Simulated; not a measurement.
# Notes on CaAl$_{2}$Ge$_{2}$

```xyz
5
Lattice="4.1916 0.0000 0.0000 -2.0958 3.6300 0.0000 0.0000 0.0000 7.2036" Properties=species:S:1:pos:R:3 pbc="T T T"
Ca    0.0000    0.0000    0.0000
Al   -0.0002    2.4201    4.5332
Al    2.0960    1.2099    2.6704
Ge   -0.0002    2.4201    1.8886
Ge    2.0960    1.2099    5.3150
```

Level: PBE, no spin polarisation; 420 eV; 9×9×5 Γ-centred mesh; gaussian occupations (width 0.0601 eV); the program, fixed geometry.

Formation energy: -0.39 eV an atom against the elements' usual phases (free molecules for gases, crystals otherwise, with no correction for O₂ or N₂), so it is bound against them; other compounds may still compete. Relaxing would lower it.
Forces: The largest is on Ge4 (and as large on other atoms): 0.13 eV/Å, components (0.00, 0.00, -0.13). It makes 108° with the line to a nearest neighbour, Al3 at 2.54 Å.
Stress: The pressure is 0.3 GPa (compression positive), so with the atoms held at these fractions the cell is close to zero pressure.
Charges: Bader charges in e: Ca +1.35, Al +1.60, Ge -2.28. In the mean Al gives up most and Ge takes most.
Electronic structure: It is a metal, with about 0.36 states/eV a cell as the mean within 0.25 eV of the Fermi level, mostly Ge p (64 %) and Al p (14 %).

Origin: a database entry at a rescaled volume.

Run time: the run behind this (5 atoms in its input) needed 55 s of wall time on one thread (processor not recorded). The program was a development build.
